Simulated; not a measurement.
# CrPdO2 (R-3m): Heisenberg exchange couplings from a Python script

Wanted for CrPdO2 (R-3m): the Heisenberg exchange couplings.

Computed with the Python package of the program. Level of theory: DFT LDA, plane waves, PAW.

### Step 1. The structure

Symmetry: R-3m, No. 166, trigonal system. The conventional cell has a = 2.944 Å, b = 2.944 Å, c = 18.058 Å, α = 90.00°, β = 90.00°, γ = 120.00°. Around Cr (site symmetry -3m) lie 6 O at 1.97 Å. Pd (site symmetry -3m) has 2 O at 2.01 Å as nearest neighbours. O (site symmetry 3m) has 3 Cr at 1.97 Å and 1 Pd at 2.01 Å as nearest neighbours.

The script holds or builds the structure itself.

### Step 2. The code

File crpdo2_jij.py:

```python
'''Heisenberg exchange couplings of CrPdO2.'''

import warnings

import dft as az
import numpy as np

warnings.simplefilter('ignore', az.DeckWarning)

crpdo2 = (
    az.Lattice.from_parameters(2.94411258, 2.94411258, 18.05819292, alpha=90, beta=90, gamma=120)
    .space_group(166)
    .atom('Cr', (1 / 3, 2 / 3, 1 / 6))
    .atom('Pd', (0.0, 0.0, 0.0))
    .atom('O', (2 / 3, 1 / 3, 0.22200742))
    .primitive()
    .moments(Cr=2.1)
)

model = (
    crpdo2.calculation()
    .kpoints(11, 11, 11)
    .functional('LDA')
    .occupations('fermi_dirac')  # fractional filling near the Fermi level
    .spin('collinear')  # two spin channels
    .scf(tolerance=1e-08)
    .basis(18 * az.Ha)
    .eigenstates(nscf_kmesh=(9, 9, 9))
    .exchange_couplings(magnetic=['Cr'])
)
couplings = model.run(threads=1).exchange_couplings().to_plain()
for atom in couplings['atoms']:
    print(atom['site']['symbol'], atom['role'], 'moment', round(atom['moment_mub'], 3), 'muB')
shells = {}
for pair in couplings['pairs']:
    key = (pair['site'], pair['partner'], round(float(np.linalg.norm(pair['displacement_ang'])), 2))
    shells.setdefault(key, []).append(1000 * pair['coupling_ev'])
print('site partner distance (A)  count  mean J (meV)')
for (i, j, d), values in sorted(shells.items(), key=lambda item: item[0][2])[:10]:
    print(f'{i:4d} {j:7d} {d:12.2f} {len(values):6d} {np.mean(values):13.3f}')
print('mean-field order:', couplings['mean_field_order'])
```

### Step 3. The calls as engine input

The engine receives this input:

```yaml
crystal:
  lattice:
    a: 2.94411258
    b: 2.94411258
    c: 18.05819292
    alpha: 90.0
    beta: 90.0
    gamma: 120.0
  space_group: 166
  atoms:
    - { symbol: Cr, position: [0.3333333333333333, 0.6666666666666666, 0.16666666666666666] }
    - { symbol: Pd, position: [0.0, 0.0, 0.0] }
    - { symbol: O, position: [0.6666666666666666, 0.3333333333333333, 0.22200742] }
  reduce_to_primitive: true
basis:
  ecutwfc: 489.804952427784
kpoints:
  mp_grid:
    grid: [11, 11, 11]
hamiltonian:
  xc: lda
magnetization:
  spin_polarized: true
  per_species:
    Cr: 2.1
scf:
  convergence:
    dr2_threshold: 1.0e-08
  occupations:
    method: fermi_dirac
output:
  eigenstates:
    nscf_kmesh:
      grid: [9, 9, 9]
    exchange_couplings:
      magnetic:
        - { species: Cr }
```

### Step 4. Running it

Launch:

```bash
$ python crpdo2_jij.py
```

The log of the run:

```text
Cr magnetic moment 2.724 muB
Pd relaxed moment 0.004 muB
O relaxed moment 0.011 muB
O relaxed moment 0.011 muB
site partner distance (A)  count  mean J (meV)
   0       0         2.94      6        -6.054
   0       0         5.10      6         0.527
   0       0         5.89      6        -0.105
   0       0         6.25      6        -0.198
   0       0         6.91      6        -1.003
   0       0         7.51     12         0.213
   0       0         7.79     12        -0.009
   0       0         8.59     12        -0.215
   0       0         8.83      6        -0.062
   0       0         9.08      6         0.016
mean-field order: {'temperature_k': 165.19381739542385, 'q_frac': [0.0, 0.3333333333333333, -0.33333333333333337]}
```

It took 6.4 min on 1 thread of Arm Neoverse V1, shared host; peak memory 1.1 GiB.

Lines on the test bed's own set-up are left out of the output.

### Step 5. Size and end state of the run

From the engine's report, whether the script printed it or not:

| item | value |
| --- | --- |
| SCF cycles in all | 13 |
| k-points solved | 146 |
| plane waves | 1131 |
| bands | 28 |
| valence electrons | 44 |
| free energy (eV) | -11278.41196 |
| Fermi level (eV) | 13.401 |

### Step 6. Results

| quantity | value |
| --- | --- |
| free energy | -11278.4120 eV (-2819.6030 eV/atom) |
| gap on the mesh | none |
| moment, net / absolute | 2.77 / 2.84 μB per cell |

In words: The mesh shows no gap. Reading the output:
- For a metal this k-point mesh is coarse: on a finer one energies can move by several to tens of meV an atom and pressures by half a GPa or more, differences at one mesh by less.
- With one magnetic atom the cell can hold only ferromagnetic order.
- Without a Hubbard U or exact exchange, semilocal functionals often make such 3d compounds metallic or too weakly gapped.
- The structure comes from a database of computed cells and needn't be a stable or known phase.
- The couplings are those of E = -sum over i != j of J_ij e_i.e_j for unit vectors, so J > 0 favours parallel moments. Couplings oscillate with the k-mesh and hold for small turns from this magnetic state; mean-field temperatures overestimate ordering, and where the couplings favour a wavevector other than zero the state started from isn't the stable order.
